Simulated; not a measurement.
**TiH: the effect of exact exchange**

TiH:

```xyz
4
Lattice="2.9475 0.0000 0.0000 0.0000 2.9475 0.0000 0.0000 0.0000 4.5681" Properties=species:S:1:pos:R:3 pbc="T T T"
Ti    0.0000    1.4737    0.0000
Ti    1.4737    0.0000    2.2841
H     0.0000    0.0000    3.4261
H     0.0000    0.0000    1.1420
```

The cell comes from a database or a generator and needn't be the stable form of this composition.

Alike in all runs:

| Property | Result |
| --- | --- |
| Program | unnamed code |
| Task | single point |
| Functional | HSE06 form with a typed share of exact exchange |
| Potentials or basis | built-in PAW |
| Cutoff | 420 eV (not typed: the program's choice for these potentials) |
| k mesh | 5 × 5 × 3 |
| Occupations | fermi-dirac, width 0.05 eV |
| Spin | no spin polarisation |

| exact exchange | pressure (GPa) |
| --- | --- |
| 0.05 | 0.2 |
| 0.1 | -0.5 |
| 0.15 | -1.2 |
| 0.2 | -1.9 |
| 0.25 | ? |
| 0.3 | -3.2 |
| 0.4 | -4.4 |
| 0.5 | -5.5 |

Problem. What does the run with exact exchange 0.25 give?

Solution. Pressure -2.6 GPa.

Worked out: A parabola through the other rows of the pressure, of slope -12.9 GPa per unit of exact exchange there, gives -2.6 GPa, against the run's -2.6.

Caveats: all runs use coarse meshes; the PAW data sets come from PBE, with cores solved anew for the run's functional, which leaves a small shift of forces and pressure; the thresholds are loose for stress.

Time and hardware: 8 timed runs behind this (inputs of 4 atoms) took 8.2 to 14 s of wall time each (median 11 s), on 2 threads of Arm Neoverse V1 or Intel Xeon 6975P-C (Granite Rapids). Launch command: `dft run input.yaml --threads 2 --pin off --max-ram 5632MiB --backend cpu --events-out ev --progress --plain --runs-dir out`. The hosts were shared, so the times are rough. The program was a development build.
